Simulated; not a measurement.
# SiO2 (P6_422) in the unnamed code: single point with HSE06

Aim: the single point of SiO2 with HSE06.

Everything below comes from runs of the unnamed code. Logs are shortened: lines on timing, memory, paths and dates and some standing lists are left out, and cuts for length are marked.

### 1 Starting point

Symmetry: P6_422, No. 181, hexagonal system. The conventional cell has a = 5.061 Å, b = 5.061 Å, c = 5.541 Å, α = 90.00°, β = 90.00°, γ = 120.00°. Si (site symmetry 222) is surrounded by 4 O at 1.61 Å. O (site symmetry 2) is surrounded by 2 Si at 1.61 Å.

The cell comes from a database or a generator and needn't be the stable form of this composition.

### 2 Single point, HSE06

The input, input:

```
crystal:
  lattice:
    - [5.0605222284, 0.0, 0.0]
    - [-2.5302611142, 4.3825408062, 0.0]
    - [0.0, 0.0, 5.54135331]
  atoms:
    - { symbol: Si, position: [0.5, 0.0, 0.0] }
    - { symbol: Si, position: [0.5, 0.5, 0.6666666667] }
    - { symbol: Si, position: [0.0, 0.5, 0.3333333333] }
    - { symbol: O, position: [0.20860537, 0.79139463, 0.1666666667] }
    - { symbol: O, position: [0.20860537, 0.41721074, 0.5] }
    - { symbol: O, position: [0.41721074, 0.20860537, 0.8333333333] }
    - { symbol: O, position: [0.79139463, 0.20860537, 0.1666666667] }
    - { symbol: O, position: [0.79139463, 0.58278926, 0.5] }
    - { symbol: O, position: [0.58278926, 0.79139463, 0.8333333333] }
hamiltonian:
  xc: hse06
  pseudopotentials: { kind: paw }
kpoints:
  mp_grid: { grid: [4, 4, 4] }
scf:
  occupations: { method: fermi_dirac, width: 0.05 }
output:
  forces: true
  stress: true
  eigenvalues: true
```

Potentials or basis: unnamed-code PAW.

The log of the run:

```text
Warning: output.stress: scf.convergence.dr2_threshold = 1e-7 eV (the SCF's general default) is looser than the 9e-10 eV advised for a printed stress (1e-10 eV for each atom of the cell: 9). What an SCF threshold leaves in a stress goes as its square root, and in the free energy as the threshold itself, and one threshold admits the most on a small cell: of the crystals measured, under no hybrid functional and no lock of the moments, on runs that ended without the residual-converged pass, on stresses that held no estimate of that error, the worst erred by over 100 MPa in a component at 1e-7 eV an atom and by under 5 at 1e-10. Set scf.convergence.dr2_threshold to 9e-10 eV or tighter. The threshold is an SCF's pass mark: one that does not reach it within its budget of iterations ends unconverged, or closes short of it on a stop that the run arms, and scf.convergence.dr2_threshold's page says what that costs each kind of run
Warning: output.stress: scf.exx.energy_threshold = 1e-6 eV is looser than the 9e-8 eV advised for a stress under a hybrid functional (1e-8 eV for each atom of the cell: 9). Every SCF of the exchange loop can meet its threshold on dr2 while the loop round them stops early: no threshold on dr2 bounds what that leaves in the stress. Set scf.exx.energy_threshold to 9e-8 eV or tighter. The threshold is the loop's pass mark: a loop that does not reach it within its budget of cycles ends unconverged, and scf.exx.energy_threshold's page has the law
GPUs: using 1 of 1 available (devices: 1).
Engine: dft, x86_64-unknown-linux-gnu
Pseudopotentials: kind: paw
Pseudopotential: Si, paw, valence charge 4, recommended cutoff 420 eV (normal), Si.paw
Pseudopotential: O, paw, valence charge 6, recommended cutoff 420 eV (normal), O.paw
Functional definition: HSE06
  parameter a = 0.25
  parameter omega = 0.11/bohr
  exchange = pbe_x - a*pbe_x_sr(omega) + a*exact_x_sr(omega)
  correlation = pbe_c
device memory: the entry about to start is reckoned to put 1.2 GiB on a device that reports 59.9 GiB free (of which the cap on the GPU budget leaves the run 18.0 GiB)
GPU FFT provider: cuFFT
GPU libraries: cuBLAS 13.8.2, cuFFT 12.4.0, cuSOLVER 12.3.4
Crystal: 9 atoms, lattice volume = 122.896 Å³
Basis set: ecut = 420 eV, 2449 PW (Γ), exchange–correlation on 72×72×80 points (8 copies of the dense FFT grid, shifted against one another)
Bands: 33, of which v1, the nominal top of the filled ones, is band 24 counted from 1 (23 counted from 0)
Symmetry: 12 space group operations
Space group: P6422 (ITA 181), of the structure as read, at distance tolerance 5.0e-5 Å
k-points: 12 of 64
Non-local potential: Si, projectors of the file, l = 0: 2, l = 1: 2, l = 2: 2
Non-local potential: O, projectors of the file, l = 0: 2, l = 1: 2, l = 2: 1
PAW form: soft (Blöchl's): semilocal exchange-correlation on the pseudo side does not see the compensation charge
PAW frozen core: Si, regenerated for the run's functional, and the local potential with it (the file was generated under x = pbe(κ = 0.804, μ = 0.2195149727645171), c = pbe(β = 0.06672455060314922))
PAW frozen core: O, regenerated for the run's functional, and the local potential with it (the file was generated under x = pbe(κ = 0.804, μ = 0.2195149727645171), c = pbe(β = 0.06672455060314922))
PAW one-centre angular grid: Si, 110 points (default); XC on 64 Gauss nodes
PAW one-centre angular grid: O, 110 points (default); XC on 96 Gauss nodes
Initial density: superposition of atomic densities (neutral atoms: chi_scale 0, normalization atom), corrected by the library's trained network
Initial wavefunctions: pseudopotential atomic-orbital guess
GPU buffer pool allocated for 51840 grid points (all kernels)
GPU transforms: local potential and band sums: pruned to the plane-wave sphere, on 36×36×40
Functional: x = pbe(κ = 0.804, μ = 0.2195149727645171), c = pbe(β = 0.06672455060314922), warm-up for x = pbe(κ = 0.804, μ = 0.2195149727645171) + 0.25 (exact − pbe) at short range (hse, ω = 0.20786987370883472 Å⁻¹), c = pbe(β = 0.06672455060314922); HSE06 as pw.x's `hse` composes it (authors' and Libxc's form: `xc: wpbeh`)
SCF iter   1: F=—  HF=-5322.137750 eV  |F-HF|=—  |Δ(HF+E_count)|=         —  Δρ=1.44e-3  dr2=1.53e-3  ethr=1.77e-3  ⟨swp⟩=2.2  Hψ=2995  notcnv=0
preconditioner: auto → none  [insulator: Δε(μ)=5.709 eV  Ē_g=16.853 eV  σ=0.050 eV  W_gap=1.00  n_scr=22 (ndim 8)  ℏωp=23.2 eV  f_vac=0.192  D(μ)=0.00/eV (n_scr^D=0)]
iter 2 solved again at ethr=2.39e-7 eV; its pass at ethr=3.19e-6 eV (dr2=1.15e-4 eV) is discarded
SCF iter   2: F=-5322.139139 eV  HF=-5322.138719 eV  |F-HF|=4.20e-4  |Δ(HF+E_count)|=   9.69e-4  Δρ=5.83e-4  dr2=1.17e-4  ethr=2.39e-7  ⟨swp⟩=2.3  Hψ=1700  notcnv=0
SCF 1 stopped early in 2 iterations: F = -5322.139139 eV  dr2 = 1.17e-4
device memory: the entry about to start is reckoned to put 1.7 GiB on a device that reports 60.1 GiB free (of which the cap on the GPU budget leaves the run 18.0 GiB)
GPU FFT provider: cuFFT
GPU libraries: cuBLAS 13.8.2, cuFFT 12.4.0, cuSOLVER 12.3.4
Initial density: handed on by an earlier stage of this run
Initial wavefunctions: those handed on with the density
GPU buffer pool allocated for 51840 grid points (all kernels)
GPU transforms: local potential and band sums: pruned to the plane-wave sphere, on 36×36×40
Functional: x = pbe(κ = 0.804, μ = 0.2195149727645171) + 0.25 (exact − pbe) at short range (hse, ω = 0.20786987370883472 Å⁻¹), c = pbe(β = 0.06672455060314922); HSE06 as pw.x's `hse` composes it (authors' and Libxc's form: `xc: wpbeh`)
Exchange kernel: α = 0.2500, screened, ω = 0.2079 Å⁻¹, Wigner–Seitz truncation, v(0) = 1045.4426 eV·Å³, q-mesh 4×4×4, nearest image of the exchange supercell L = 20.24 Å, pair-density grid 24×24×27, without the augmentation charges, whose exchange is taken in its separable form by FFT convolution over the k-point mesh (sized by the pseudopotential files, 30×30×40 at the most), smooth part of the exact exchange by density-matrix convolution in up to 2.66 GiB of GPU memory as planned if the GPU has room (build and FFT work areas not counted)
Frozen-core exchange: fock
SCF iter   1: F=—  HF=-5323.242002 eV  |F-HF|=—  |Δ(HF+E_count)|=         —  Δρ=6.47e-3  dr2=4.07e-2  ethr=2.43e-6  ⟨swp⟩=12.0  Hψ=2103  notcnv=0
preconditioner: auto → none  [insulator: Δε(μ)=7.515 eV  Ē_g=19.375 eV  σ=0.050 eV  W_gap=1.00  n_scr=22 (ndim 8)  ℏωp=23.2 eV  f_vac=0.191  D(μ)=0.00/eV (n_scr^D=0)]
SCF iter   2: F=—  HF=-5323.228869 eV  |F-HF|=—  |Δ(HF+E_count)|=   1.31e-2  Δρ=3.62e-3  dr2=6.31e-3  ethr=2.43e-6  ⟨swp⟩=4.2  Hψ=1382  notcnv=0
SCF iter   3: F=—  HF=-5323.241954 eV  |F-HF|=—  |Δ(HF+E_count)|=   1.31e-2  Δρ=1.47e-3  dr2=2.47e-3  ethr=2.43e-6  ⟨swp⟩=5.4  Hψ=1144  notcnv=0  defer=3
SCF iter   4: F=—  HF=-5323.241139 eV  |F-HF|=—  |Δ(HF+E_count)|=   8.15e-4  Δρ=1.39e-4  dr2=3.70e-5  ethr=2.43e-6  ⟨swp⟩=3.6  Hψ=965  notcnv=0
SCF iter   5: F=—  HF=-5323.241314 eV  |F-HF|=—  |Δ(HF+E_count)|=   1.76e-4  Δρ=1.60e-4  dr2=2.71e-5  ethr=3.23e-8  ⟨swp⟩=5.5  Hψ=1263  notcnv=0  defer=4
SCF iter   6: F=-5323.241305 eV  HF=-5323.241306 eV  |F-HF|=1.21e-6  |Δ(HF+E_count)|=   8.07e-6  Δρ=3.87e-5  dr2=2.23e-6  ethr=3.23e-8  ⟨swp⟩=3.7  Hψ=971  notcnv=0
SCF 2 stopped early in 6 iterations: F = -5323.241305 eV  dr2 = 2.23e-6
  Residual-converged pass: ⟨swp⟩=4.0  Hψ=1158  notcnv=0  max |occ|·‖R‖ = 6.4e-6 eV (tolerance 6.7e-6 eV)  dr2=2.34e-6  dr2_onsite=6.29e-8  max |Δocc| = 0.0e0
hybrid outer 1: dexx = +1.598e-2 eV, tail = 2.61e-5 eV
GPU FFT provider: cuFFT
GPU libraries: cuBLAS 13.8.2, cuFFT 12.4.0, cuSOLVER 12.3.4
GPU buffer pool allocated for 51840 grid points (all kernels)
GPU transforms: local potential and band sums: pruned to the plane-wave sphere, on 36×36×40
Exchange kernel: α = 0.2500, screened, ω = 0.2079 Å⁻¹, Wigner–Seitz truncation, v(0) = 1045.4426 eV·Å³, q-mesh 4×4×4, nearest image of the exchange supercell L = 20.24 Å, pair-density grid 24×24×27, without the augmentation charges, whose exchange is taken in its separable form by FFT convolution over the k-point mesh (sized by the pseudopotential files, 30×30×40 at the most), smooth part of the exact exchange by density-matrix convolution in up to 2.66 GiB of GPU memory as planned if the GPU has room (build and FFT work areas not counted)
Frozen-core exchange: fock
SCF iter   1: F=—  HF=-5323.241428 eV  |F-HF|=—  |Δ(HF+E_count)|=         —  Δρ=4.40e-5  dr2=9.80e-7  ethr=2.72e-7  ⟨swp⟩=8.7  Hψ=997  notcnv=0
preconditioner: auto → none  [insulator: Δε(μ)=7.505 eV  Ē_g=19.347 eV  σ=0.050 eV  W_gap=1.00  n_scr=22 (ndim 8)  ℏωp=23.2 eV  f_vac=0.200  D(μ)=0.00/eV (n_scr^D=0)]
SCF iter   2: F=—  HF=-5323.241429 eV  |F-HF|=—  |Δ(HF+E_count)|=   4.61e-7  Δρ=1.70e-5  dr2=2.22e-7  ethr=1.82e-9  ⟨swp⟩=4.0  Hψ=1160  notcnv=0
SCF iter   3: F=—  HF=-5323.241429 eV  |F-HF|=—  |Δ(HF+E_count)|=   2.42e-7  Δρ=8.15e-6  dr2=5.84e-8  ethr=4.03e-10  ⟨swp⟩=4.1  Hψ=750  notcnv=0  defer=15
SCF iter   4: F=-5323.241429 eV  HF=-5323.241429 eV  |F-HF|=3.06e-10  |Δ(HF+E_count)|=   1.48e-8  Δρ=1.46e-6  dr2=1.71e-9  ethr=1.17e-10  ⟨swp⟩=5.3  Hψ=991  notcnv=0  defer=10
SCF 3 converged in 4 iterations: F = -5323.241429 eV  dr2 = 1.71e-9
  Residual-converged pass: ⟨swp⟩=3.9  Hψ=996  notcnv=0  max |occ|·‖R‖ = 9.1e-7 eV (tolerance 9.4e-7 eV)  dr2=1.47e-9  dr2_onsite=3.21e-10  max |Δocc| = 0.0e0
hybrid outer 2: dexx = +2.977e-7 eV, tail = 9.40e-9 eV, Δε = 8.09e-4 eV (about 1.81e-5 eV left of the loop's levels), ΔF = 3.33e-3 eV/Å (tail 2.97e-4)
hybrid SCF converged: 2 outer / 10 inner (+2 warm-up), last move |dexx| = 2.98e-7 eV, tail = 9.40e-9 eV
Stability not checked: this state was not tested for a lower state beside it, because the functional holds exact exchange (a hybrid, or Hartree-Fock), whose exchange loop this test does not read (fock_operator; see scf.lower_state_search)
Free energy (F): -5323.241429 eV
Frozen-core exchange: fock
Harris-Foulkes:  -5323.241429 eV  (|F-HF|=3.06e-10)
Internal energy: -5323.241429 eV  (E = F + TS)
E sigma→0 (E₀):  -5323.241429 eV
Fermi energy:    4.339449 eV
--- Per-component energies (eV) ---
  E_band       = -330.363809
  E_kinetic    = 1215.869303
  E_local      = -3182.418331  (includes V_loc(G=0)·N_el)
  E_nonlocal   = 352.472326
  E_hartree    = 1158.979646
  E_xc         = -492.918144
  E_vxc        = -567.734868  (∫ρ·V_xc dr)
  E_exx        = -138.448462  (= α·E_x^exact, valence–valence)
  E_paw        = -2477.689024  (= ΣΔE_a)
  E_vpaw       = -189.628291  (= ΣTr[D̂ρ^β])
  E_aug_tail   = 0.015562  (compensation charges beyond the density's cutoff)
  E_ewald      = -1758.766989
  E_core_change = -0.337308  (= ΣΔE_core)
  E_smearing   = -0.000000  (= −TS)
  E_closure    = -0.000009  (closes the sum)
  Σ components = -5323.241429   (vs F -5323.241429, Δ=9.09e-13)
--- Forces (eV/Å), atoms counted from 1 ---
  atom   1  Si    -0.00000000     0.00000000     0.00000000
  atom   2  Si     0.00000000     0.00000000    -0.00000000
  atom   3  Si     0.00000000    -0.00000000     0.00000000
  atom   4  O      0.01437811    -0.00830121     0.00000000
  atom   5  O      0.00000000     0.01660241     0.00000000
  atom   6  O      0.01437811     0.00830121     0.00000000
  atom   7  O     -0.01437811     0.00830121     0.00000000
  atom   8  O      0.00000000    -0.01660241     0.00000000
  atom   9  O     -0.01437811    -0.00830121     0.00000000
  max |Σ_I F_I| component: 6.94e-18 eV/Å
--- Stress (GPa, compression-positive) ---
        0.104824       0.000000       0.000000
        0.000000       0.104824       0.000000
        0.000000       0.000000       0.102686
  P = ⅓ Tr σ = 0.1041 GPa (1.041 kbar)
--- Band table (eV; the first three rows and the last of 12) ---
  k-point 0: bands = ["-20.4532", "-18.9181", "-18.9181", "-18.2937", "-18.2484", "-18.2484", "-8.4194", "-8.4194", "-5.3980", "-5.1593", "-5.0478", "-5.0478", "-2.5612", "-2.5075", "-2.5075", "-2.1932", "-1.2631", "-1.2510", "-1.2510", "-0.5260", "-0.5260", "0.0592", "0.0592", "0.3336", "8.0328", "11.4481", "11.4481", "11.7098", "11.7098", "12.7184", "13.7593", "14.8672", "15.8072"]
  k-point 1: bands = ["-20.3345", "-19.4904", "-18.4367", "-18.2864", "-18.2552", "-18.2479", "-9.3288", "-7.2403", "-5.4792", "-5.4329", "-5.4051", "-4.5446", "-2.5600", "-2.4394", "-2.2946", "-2.0050", "-1.5322", "-1.3663", "-1.2969", "-1.1986", "-0.4514", "0.0110", "0.4019", "0.4598", "8.5955", "11.1303", "11.1504", "11.6554", "12.3599", "13.1381", "13.4060", "14.6529", "15.3432"]
  k-point 2: bands = ["-19.9956", "-19.9956", "-18.2699", "-18.2699", "-18.2485", "-18.2421", "-9.6756", "-6.1364", "-6.1364", "-5.5618", "-5.5618", "-4.2794", "-2.3598", "-2.3598", "-2.1771", "-1.7268", "-1.7268", "-1.6426", "-1.6426", "-1.3961", "-0.6576", "0.2151", "0.5230", "0.5230", "9.9195", "9.9195", "10.9239", "12.3622", "12.3622", "12.9583", "14.1882", "14.1882", "14.8551"]
  k-point 11: bands = ["-19.9378", "-19.5053", "-18.9545", "-18.2992", "-18.2812", "-18.2663", "-8.3997", "-7.2606", "-6.5552", "-5.0521", "-4.9975", "-4.7069", "-2.8718", "-2.6783", "-2.2885", "-1.8534", "-1.7003", "-1.3954", "-0.8164", "-0.6752", "-0.4900", "-0.2760", "-0.0297", "0.0162", "11.1108", "11.3928", "11.9121", "12.1210", "12.3967", "12.7161", "13.0281", "13.6448", "13.9547"]
```

It took 24 s on 1 × NVIDIA H100 80GB HBM3 with 2 threads of AMD EPYC 7R13 (Zen 3), shared host; peak memory 2.2 GiB.

Results:

* Free energy: -5323.2414 eV
* Pressure: 0.1 GPa
* Largest force: 0.017 eV/Å
* Band gap on the k mesh: 7.51 eV, indirect (least direct gap 7.70 eV)

Forces on the atoms (eV/Å):
```
Si   0.000  0.000  0.000
Si   0.000  0.000  0.000
Si   0.000  0.000  0.000
O    0.014 -0.008  0.000
O    0.000  0.017  0.000
O    0.014  0.008  0.000
O   -0.014  0.008  0.000
O    0.000 -0.017  0.000
O   -0.014 -0.008  0.000
```

Caveat: the pressure holds a Pulay correction of +0.4 GPa for the finite cutoff; the PAW data sets come from PBE, with cores solved anew for the run's functional, which leaves a small shift of forces and pressure; the thresholds are loose for stress. A k mesh can miss the band edges.
